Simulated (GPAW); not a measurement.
**ZrB2: relaxation of cell and atoms with PBEsol**

Crystal: ZrB2.

```
CELL_PARAMETERS angstrom
3.17000 0.00000 0.00000
-1.58500 2.74530 0.00000
0.00000 0.00000 3.53300
ATOMIC_POSITIONS crystal
Zr 0.00000 0.00000 0.00000
B 0.66667 0.33333 0.50000
B 0.33333 0.66667 0.50000
```

```
Program             : GPAW 26.7.0
Task                : relaxation of cell and atoms
Functional          : PBEsol
Potentials or basis : PAW data sets generated in the run's folder for this functional
Cutoff              : 800 eV
Basis               : pw
k mesh              : 7 × 7 × 6
Occupations         : fermi-dirac, width 0.05 eV
Spin                : no spin polarisation
Target pressure     : 5 GPa
Maxiter             : 150
Optimizer           : BFGS
Fmax                : 0.02 eV/Å
Max steps           : 60
Target pressure     : 5 GPa
Convergence         : density=1e-05 forces=0.0001
```

```
Relaxed volume                                         : 9.86 Å³/atom
Relaxed cell                                           : a = 3.135 Å, b = 3.135 Å, c = 3.474 Å, α = 90.00°, β = 90.00°, γ = 120.00°
Space group after relaxing (to 0.05 Å)                 : P6/mmm (No. 191)
Energy change on relaxing (the enthalpy is what falls) : +0.0 meV/atom
Ionic steps                                            : 7
Pressure after relaxing                                : 4.9 GPa
Band gap on the k mesh                                 : none (metal or under the smearing width)
```

Final structure:
```
Zr B
1.0
     3.13501    0.00000    0.00000
    -1.56750    2.71499    0.00000
     0.00000    0.00000    3.47387
Zr B
1 2
Direct
  0.00000 0.00000 0.00000
  0.66667 0.33333 0.50000
  0.33333 0.66667 0.50000
```

Levels at points of the mesh, in eV from the Fermi level:
| k point | band 7 | band 8 | band 9 | band 10 | band 11 | band 12 |
| --- | --- | --- | --- | --- | --- | --- |
| (0.00, 0.00, 0.00) | -2.54 | -2.49 | -2.06 | 3.76 | 3.76 | 4.63 |
| (0.00, 0.00, 0.50) | -0.79 | -0.79 | 0.47 | 0.47 | 0.99 | 0.99 |

It took 110 s on 1 thread of Arm Neoverse V1 (shared host), peak memory 0.24 GiB.

Caveat: the real-space grid changes only in steps as the cell moves.
